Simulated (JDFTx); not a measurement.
Here is a JDFTx 1.7.0 (patched build) calculation.

TaRu.in

```
lattice \
    6.0225571592     0.0000000000     0.0000000000 \
    0.0000000000     6.0225571592     0.0000000000 \
    0.0000000000     0.0000000000     6.0225571592
coords-type Lattice
ion Ta     0.4842480000     0.4995210000     0.5069700000 1
ion Ru    -0.0023460000    -0.0166010000     0.0061690000 1

ion-species pseudo/Ta.upf
ion-species pseudo/Ru.upf
elec-cutoff 42 336
elec-ex-corr gga-PBEsol
kpoint-folding 8 8 8
elec-smearing Fermi 0.0018374661
elec-n-bands 21
electronic-SCF nIterations 100 energyDiffThreshold 1e-09
electronic-minimize nIterations 30 energyDiffThreshold 1e-7
converge-empty-states yes
forces-output-coords Cartesian

dump-name run.$VAR
dump End Ecomponents EigStats BandEigs Kpoints Forces Stress
```

Potentials or basis: PseudoDojo-SR-PBEsol-0.4.1-standard with smoothed tails.

The run is started by

```sh
$ jdftx -c 1 -i TaRu.in -o TaRu.out
```

Problem. Estimate the largest force.

Solution. 0.231 eV/Å.

Problem. Estimate the band gap on the k mesh.

Solution. None (metal or under the smearing width).

Forces on the atoms (eV/Å):
```
Ta   0.149 -0.176 -0.009
Ru  -0.149  0.176  0.010
```

The run has no spin-orbit coupling, so splittings on Ta are missing.

The PBEsol single point behind this (2 atoms in its input) took 5.7 min on one thread of Intel Xeon 6975P-C (Granite Rapids). The host was shared with other jobs, which can slow a run.
